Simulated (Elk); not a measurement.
The system is AgI (Iodargyrite).

```
CELL_PARAMETERS angstrom
4.59000 0.00000 0.00000
-2.29500 3.97506 0.00000
0.00000 0.00000 7.52000
ATOMIC_POSITIONS crystal
I 0.33333 0.66667 0.50000
I 0.66667 0.33333 0.00000
Ag 0.33333 0.66667 0.13000
Ag 0.66667 0.33333 0.63000
```

Base run:

- Program: Elk 11.2.3 (patched build)
- Functional: LDA
- Potentials or basis: APW+lo
- rgkmax: 8
- k mesh: 7 × 7 × 4
- Occupations: fermi-dirac, width 0.05 eV
- Spin: no spin polarisation

Its results: band gap on the k mesh 1.09 eV, direct.

Problem. The run is repeated on the same cell with these changes: functional from LDA to TB-mBJ. What comes out?

Solution. Band gap on the k mesh 2.92 eV, direct.

Caveats: spin-orbit coupling is left out, which moves the levels of the heavy elements; some core charge leaks from the spheres; this is a model potential without an energy functional, so only levels have meaning (some runs).

Wall time of the runs with 4 atoms in the input: LDA band structure, 37 s; TB-mBJ band structure, 3.8 min. They ran on 4 threads of AMD EPYC 9R45 (Zen 5). Launch command: `OMP_NUM_THREADS=4 elk`. Each time covers all that its run computed. The hosts were shared, so the times are rough.
